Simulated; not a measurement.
This session for a comparison of functionals at one structure of SnTe, space group F-43m with the program through its Python package holds a mistake.

The cells in order, each with its output:

```python
import csv

import dft

xtal = (
    dft.Lattice((0.0, 3.611146, 3.611146), (3.611146, 0.0, 3.611146), (3.611146, 3.611146, 0.0))
    .atom("Sn", (0.0, 0.0, 0.0))
    .atom("Te", (0.75, 0.75, 0.75))
)
```

    Traceback (most recent call last):
      File "<cell 1>", line 6, in <module>
        dft.Lattice((0.0, 3.611146, 3.611146), (3.611146, 0.0, 3.611146), (3.611146, 3.611146, 0.0))
        ~~~~~~~~~~~~~~^^^^^^^^^^^^^^^^^^^^^^^^^^^^^^^^^^^^^^^^^^^^^^^^^^^^^^^^^^^^^^^^^^^^^^^^^^^^^^^^^
    TypeError: Lattice.__init__() takes 1 positional argument but 4 were given

Find the fault and give the corrected session.

The fault: a lattice is made by Lattice.of, not by the class itself. The correction:

```diff
--- before
+++ after
@@
 xtal = (
-    dft.Lattice((0.0, 3.611146, 3.611146), (3.611146, 0.0, 3.611146), (3.611146, 3.611146, 0.0))
+    dft.Lattice.of((0.0, 3.611146, 3.611146), (3.611146, 0.0, 3.611146), (3.611146, 3.611146, 0.0))
     .atom("Sn", (0.0, 0.0, 0.0))
```

The cells in order, each with its output:

```python
import csv

import dft

xtal = (
    dft.Lattice.of((0.0, 3.611146, 3.611146), (3.611146, 0.0, 3.611146), (3.611146, 3.611146, 0.0))
    .atom("Sn", (0.0, 0.0, 0.0))
    .atom("Te", (0.75, 0.75, 0.75))
)
```

```python
xtal.resolved().sites[-1]
```

    Site(symbol='Te', position=(0.75, 0.75, 0.75), moment=None, axis=None, held=None, saved=None)

```python
setup = (
    xtal.calculation()
    .occupations("Fixed")
    .kpoints(6, 6, 6)
    .scf(tolerance=1e-09)
    .basis(550)
    .forces()
    .stress()
)
```

```python
rows = []
for value in ["pbesol", "lda", "blyp"]:
    summary = setup.functional(value).run(threads=1).report
    rows.append((value, summary["free_energy_ev"] / len(summary["lattice"]["sites"]), summary["n_iterations"], sum(summary["stress_gpa"][i][i] for i in range(3)) / 3, max(abs(f) for row in summary["forces_ev_ang"] for f in row), summary["n_kpoints"]))
```

    DeckWarning: output.stress: scf.convergence.dr2_threshold = 1e-9 eV is looser than the 2e-10 eV advised for a printed stress (1e-10 eV for each atom of the cell: 2). What an SCF threshold leaves in a stress goes as its square root, and in the free energy as [...]

```python
with open("xc.csv", "w", newline="") as handle:
    writer = csv.writer(handle)
    writer.writerow(["functional", "F/atom (eV)", "iterations", "P (GPa)", "max component (eV/A)", "k-points"])
    writer.writerows([round(v, 5) if isinstance(v, float) else v for v in row] for row in rows)
print(open("xc.csv").read())
```

    functional,F/atom (eV),iterations,P (GPa),max component (eV/A),k-points
    pbesol,-6425.55652,8,-1.36184,0.0,16
    lda,-6353.22188,8,-2.17521,0.0,16
    blyp,-6519.08411,9,1.55981,0.0,16

Forces vanish by symmetry here and test nothing. Pressure is positive in compression. The structure comes from a database of computed cells and needn't be a stable or known phase. Warnings are shown shortened and without file and line. Total energies of different functionals can't be compared; pressures, moments and gaps at this one structure can. It ran for 16 s on 1 thread of Intel(R) Xeon(R) Processor @ 2.30GHz, on a shared host, peak memory 0.53 GiB.
